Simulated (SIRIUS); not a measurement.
The system is NbRu.

```
Ru Nb
1.0
     3.00000    0.00000    0.00000
     0.00000    3.00000    0.00000
     0.00000    0.00000    3.38000
Ru Nb
1 1
Direct
  0.50000 0.50000 0.50000
  0.00000 0.00000 0.00000
```

```yaml
Program: SIRIUS 7.12.0
Task: single point
Functional: PBEsol
Potentials_or_basis: PseudoDojo 0.4.1 PBEsol standard (scalar relativistic)
Cutoff: 1152 eV
Density_cutoff: 4606 eV
k_mesh: 9 × 9 × 8
Occupations: fermi-dirac, width 0.05 eV
Spin: no spin polarisation
```

On this cell: pressure 4.9 GPa; largest force under 0.003 eV/Å; band gap on the k mesh none (metal or under the smearing width).

The same run follows on a disturbed copy (atoms moved at random, drawn with an rms of 0.05 Å):

```
Ru Nb
1.0
     3.00000    0.00000    0.00000
     0.00000    3.00000    0.00000
     0.00000    0.00000    3.38000
Ru Nb
1 1
Direct
  0.49761 0.51163 0.51026
  0.98821 0.99685 0.99057
```

**Question.** What changes?

**Answer.** The energy (extrapolated to zero smearing) moves by +7.9 meV/atom; pressure 5.5 GPa; largest force 0.380 eV/Å; band gap on the k mesh none (metal or under the smearing width).

Forces on the atoms (eV/Å):
```
Ru  -0.142 -0.220 -0.275
Nb   0.142  0.220  0.275
```

Stress tensor (GPa, compression positive):
```
6.34 0.04 0.03
0.04 6.12 0.05
0.03 0.05 4.05
```

Timing: of two timed runs behind this (PBEsol single point; inputs of 2 atoms), the shorter took 46 s of wall time and the longer 3.5 min, on one thread of Intel Xeon 6975P-C (Granite Rapids). The hosts were shared with other jobs.
